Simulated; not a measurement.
# NaBi (P4/mmm): settings compared

One crystal, NaBi, is run at these levels: revPBE, BLYP, r2SCAN, PBE; tasks: band structure, elastic constants.

Everything below comes from runs of the program. Logs are shortened: lines on timing, memory, paths and dates and some standing lists are left out, and cuts for length are marked.

## Step 1: Starting point

The structure is tetragonal, space group P4/mmm (No. 123). Conventional cell: a = 3.405 Å, b = 3.405 Å, c = 4.867 Å, α = 90.00°, β = 90.00°, γ = 90.00°. Bi (site symmetry 4/mmm) is surrounded by 4 Bi at 3.41 Å and 8 Na at 3.42 Å. Na (site symmetry 4/mmm) is surrounded by 4 Na at 3.41 Å and 8 Bi at 3.42 Å.

The cell is a database's computed one.

## Step 2: Band structure, revPBE

Contents of input.yaml:

```yaml
crystal:
  lattice:
    - [3.40520362, 0.0, 0.0]
    - [0.0, 3.40520362, 0.0]
    - [0.0, 0.0, 4.86713862]
  atoms:
    - { symbol: Bi, position: [0.0, 0.0, 0.0] }
    - { symbol: Na, position: [0.5, 0.5, 0.5] }
hamiltonian:
  xc: revpbe
  pseudopotentials: { kind: paw }
kpoints:
  mp_grid: { grid: [8, 8, 6] }
  band_path:
    path:
      - [[0.0, 0.0, 0.0], [0.0, 0.5, 0.0], [0.5, 0.5, 0.0], [0.0, 0.0, 0.0], [0.0, 0.0, 0.5], [0.0, 0.5, 0.5], [0.5, 0.5, 0.5], [0.0, 0.0, 0.5]]
      - [[0.0, 0.5, 0.0], [0.0, 0.5, 0.5]]
      - [[0.5, 0.5, 0.0], [0.5, 0.5, 0.5]]
    npoints: 14
scf:
  occupations: { method: fermi_dirac, width: 0.05 }
  n_extra_bands: 6
output:
  forces: true
  stress: true
  eigenvalues: true
  fatbands: false
  write_density: true
  write_potential: true
  elf: true
  volumetric_format: npy
```

Potentials or basis: built-in PAW.

Command:

```
> dft run input.yaml --threads 2 --pin off --max-ram 5632MiB --backend cpu --events-out ev --progress --plain --runs-dir out
```

Output:

```text
Warning: RAYON_NUM_THREADS=2 ignored (pool sized by the plan → 2); use --threads N
scf.n_extra_bands = 6 over 12 filled bands (N_el = 24.0): the run solves 18 bands
Engine: dft, x86_64-unknown-linux-gnu
Pseudopotentials: kind: paw
Pseudopotential: Bi, paw, valence charge 15, recommended cutoff 420 eV (normal), Bi.paw
Pseudopotential: Na, paw, valence charge 9, recommended cutoff 420 eV (normal), Na.paw
Functional definition: revPBE
  parameter kappa = 1.245
  parameter beta = 0.06672455060314922
  exchange = pbe_x(kappa = kappa, mu = beta*pi^2/3)
  correlation = pbe_c(beta = beta)
Crystal: 2 atoms, lattice volume = 56.436 Å³
Basis set: ecut = 420 eV, 1093 PW (Γ), exchange–correlation on 48×48×72 points (8 copies of the dense FFT grid, shifted against one another)
Bands: 18, of which v1, the nominal top of the filled ones, is band 12 counted from 1 (11 counted from 0)
Symmetry: 16 space group operations
Space group: P4/mmm (ITA 123), of the structure as read, at distance tolerance 3.8e-5 Å
k-points: 60 of 384
Non-local potential: Bi, projectors of the file, l = 0: 2, l = 1: 2, l = 2: 2, l = 3: 2
Non-local potential: Na, projectors of the file, l = 0: 3, l = 1: 2, l = 2: 1
PAW form: soft (Blöchl's): semilocal exchange-correlation on the pseudo side does not see the compensation charge
PAW frozen core: Bi, regenerated for the run's functional, and the local potential with it (the file was generated under x = pbe(κ = 0.804, μ = 0.2195149727645171), c = pbe(β = 0.06672455060314922))
PAW frozen core: Na, regenerated for the run's functional, and the local potential with it (the file was generated under x = pbe(κ = 0.804, μ = 0.2195149727645171), c = pbe(β = 0.06672455060314922))
PAW one-centre angular grid: Bi, 590 points (default); XC on 64 Gauss nodes
PAW one-centre angular grid: Na, 110 points (default); XC on 64 Gauss nodes
Initial density: superposition of atomic densities (neutral atoms: chi_scale 0, normalization atom), corrected by the library's trained network
Initial wavefunctions: pseudopotential atomic-orbital guess
Functional: x = revpbe(κ = 1.245, μ = 0.2195149727645171), c = pbe(β = 0.06672455060314922)
SCF iter   1: F=—  HF=-13896.614998 eV  |F-HF|=—  |Δ(HF+E_count)|=         —  Δρ=3.67e-3  dr2=1.75e-2  ethr=1.77e-3  ⟨swp⟩=6.0  Hψ=5243  notcnv=0  defer=11
preconditioner: auto → Kerker (q_TF=auto, 2.366 Å⁻¹)  [metal: Δε(μ)=0.090 eV  Ē_g=10.826 eV  σ=0.050 eV  W_gap=0.36  n_scr=14 (ndim 8)  ℏωp=12.1 eV  f_vac=0.000  D(μ)=0.96/eV (n_scr^D=2)]
SCF iter   2: F=—  HF=-13896.610782 eV  |F-HF|=—  |Δ(HF+E_count)|=   4.22e-3  Δρ=2.28e-3  dr2=8.99e-3  ethr=7.28e-5  ⟨swp⟩=1.3  Hψ=1593  notcnv=0  defer=34
SCF iter   3: F=—  HF=-13896.608100 eV  |F-HF|=—  |Δ(HF+E_count)|=   2.68e-3  Δρ=8.77e-4  dr2=1.26e-3  ethr=3.75e-5  ⟨swp⟩=2.0  Hψ=1169  notcnv=0  defer=34
SCF iter   4: F=—  HF=-13896.607758 eV  |F-HF|=—  |Δ(HF+E_count)|=   3.42e-4  Δρ=4.59e-4  dr2=2.37e-4  ethr=5.23e-6  ⟨swp⟩=2.2  Hψ=1304  notcnv=0  defer=34
SCF iter   5: F=—  HF=-13896.607741 eV  |F-HF|=—  |Δ(HF+E_count)|=   1.65e-5  Δρ=1.46e-4  dr2=1.12e-5  ethr=9.89e-7  ⟨swp⟩=2.2  Hψ=1271  notcnv=0  defer=34
SCF iter   6: F=—  HF=-13896.607675 eV  |F-HF|=—  |Δ(HF+E_count)|=   6.65e-5  Δρ=4.33e-5  dr2=1.29e-6  ethr=4.67e-8  ⟨swp⟩=2.0  Hψ=1481  notcnv=0  defer=34
SCF iter   7: F=—  HF=-13896.607675 eV  |F-HF|=—  |Δ(HF+E_count)|=   8.88e-8  Δρ=1.87e-5  dr2=1.65e-7  ethr=5.36e-9  ⟨swp⟩=2.0  Hψ=1661  notcnv=0  defer=34
SCF iter   8: F=-13896.607675 eV  HF=-13896.607675 eV  |F-HF|=1.64e-11  |Δ(HF+E_count)|=   8.53e-8  Δρ=3.60e-6  dr2=7.14e-9  ethr=4.17e-10  ⟨swp⟩=13.9  Hψ=7262  notcnv=0
SCF 1 converged in 8 iterations: F = -13896.607675 eV  dr2 = 7.14e-9
NSCF: frozen V_eff on 129 k-points
SCF converged after 8 iterations
Free energy (F): -13896.607675 eV
Harris-Foulkes:  -13896.607675 eV  (|F-HF|=1.64e-11)
Internal energy: -13896.600577 eV  (E = F + TS)
E sigma→0 (E₀):  -13896.604126 eV
Entropy (-TS):   -0.007098 eV (-3.549 meV/atom)
Fermi energy:    7.796407 eV
--- Per-component energies (eV) ---
  E_band       = -317.811862
  E_kinetic    = 423.763982
  E_local      = -2778.684979  (includes V_loc(G=0)·N_el)
  E_nonlocal   = 673.774681
  E_hartree    = 941.473222
  E_xc         = -190.659016
  E_vxc        = -194.385966  (∫ρ·V_xc dr)
  E_paw        = -10939.196268  (= ΣΔE_a)
  E_vpaw       = -325.224193  (= ΣTr[D̂ρ^β])
  E_aug_tail   = -0.000467  (compensation charges beyond the density's cutoff)
  E_ewald      = -2027.094751
  E_core_change = 0.023019  (= ΣΔE_core)
  E_smearing   = -0.007098  (= −TS)
  E_closure    = 0.000000  (closes the sum)
  Σ components = -13896.607675   (vs F -13896.607675, Δ=0.00e0)
--- Forces (eV/Å), atoms counted from 1 ---
  atom   1  Bi    -0.00000000     0.00000000     0.00000000
  atom   2  Na     0.00000000    -0.00000000    -0.00000000
  max |Σ_I F_I| component: 8.81e-29 eV/Å
--- Stress (GPa, compression-positive) ---
        1.980230       0.000000       0.000000
        0.000000       1.980230       0.000000
        0.000000       0.000000       1.667143
  P = ⅓ Tr σ = 1.8759 GPa (18.759 kbar)
--- Band table (eV; the first three rows and the last of 60) ---
  k-point 0: bands = ["-44.8247", "-16.6108", "-16.6056", "-16.6056", "-14.8576", "-14.6591", "-14.6570", "-14.6065", "-14.6065", "-4.0472", "5.8539", "8.3806", "10.8294", "10.8294", "14.1036", "14.6257", "19.2320", "19.4547"]
  k-point 1: bands = ["-44.8247", "-16.6115", "-16.6058", "-16.6058", "-14.8576", "-14.6591", "-14.6561", "-14.6064", "-14.6064", "-4.0031", "5.0134", "9.6861", "10.8706", "10.8706", "14.2031", "14.7683", "18.2850", "18.7628"]
  k-point 2: bands = ["-44.8247", "-16.6128", "-16.6061", "-16.6061", "-14.8576", "-14.6591", "-14.6542", "-14.6061", "-14.6061", "-3.9106", "4.0374", "10.9567", "10.9567", "12.0424", "14.4276", "15.1940", "16.9876", "17.9244"]
  k-point 59: bands = ["-44.8203", "-16.6495", "-16.6495", "-16.6022", "-14.7767", "-14.6602", "-14.6602", "-14.5703", "-14.5464", "-0.8425", "5.5282", "5.5282", "7.6445", "10.9211", "11.4528", "11.4528", "13.6249", "18.7863"]
```

rho_z.tsv:

```text
# z_ang	rho[e/angstrom^3]
# format = dft-planar-average/11
# lattice	3.405203620	0.000000000	0.000000000
# lattice	0.000000000	3.405203620	0.000000000
# lattice	0.000000000	0.000000000	4.867138620
# sites	2
# site	83	0.000000000	0.000000000	0.000000000
# site	11	1.702601810	1.702601810	2.433569310
0.000000	1.018464e0
0.135198	9.791019e-1
0.270397	8.704987e-1
0.405595	7.145641e-1
0.540793	5.398443e-1
0.675991	3.792136e-1
[... 28 lines left out ...]
4.596742	8.704987e-1
4.731940	9.791019e-1
```

It took 5.8 s on 2 threads of Intel Xeon at 2.50GHz (Skylake/Cascade Lake), shared host; peak memory 0.38 GiB.

Results:

```yaml
Free_energy: -13896.6077 eV
Pressure: 1.9 GPa
Band_gap_on_the_k_mesh: none (metal or under the smearing width)
```

Levels at the corners of the path, in eV from the Fermi level:
```csv
point,band 8,band 9,band 10,band 11,band 12,band 13,band 14,band 15,band 16,band 17
Γ,-22.40,-22.40,-11.84,-1.94,0.58,3.03,3.03,6.31,6.83,11.44
X,-22.40,-22.36,-10.27,-4.24,-0.26,3.13,4.63,4.66,4.79,9.40
M,-22.37,-22.35,-8.76,-2.49,-2.49,1.59,2.52,5.72,6.49,6.49
Γ,-22.40,-22.40,-11.84,-1.94,0.58,3.03,3.03,6.31,6.83,11.44
Z,-22.40,-22.40,-11.66,-4.13,3.21,3.21,6.28,6.56,7.96,8.33
R,-22.40,-22.35,-10.15,-3.87,-2.02,1.47,4.88,8.57,9.35,9.73
A,-22.37,-22.34,-8.64,-2.27,-2.27,-0.15,3.12,3.66,3.66,5.83
Z,-22.40,-22.40,-11.66,-4.13,3.21,3.21,6.28,6.56,7.96,8.33
X,-22.40,-22.36,-10.27,-4.24,-0.26,3.13,4.63,4.66,4.79,9.40
R,-22.40,-22.35,-10.15,-3.87,-2.02,1.47,4.88,8.57,9.35,9.73
M,-22.37,-22.35,-8.76,-2.49,-2.49,1.59,2.52,5.72,6.49,6.49
A,-22.37,-22.34,-8.64,-2.27,-2.27,-0.15,3.12,3.66,3.66,5.83
```

Caveat: spin-orbit coupling is left out, which moves the levels of the heavy elements; the PAW data sets come from PBE, with cores solved anew for the run's functional, which leaves a small shift of forces and pressure.

[end of part 1 of 2]
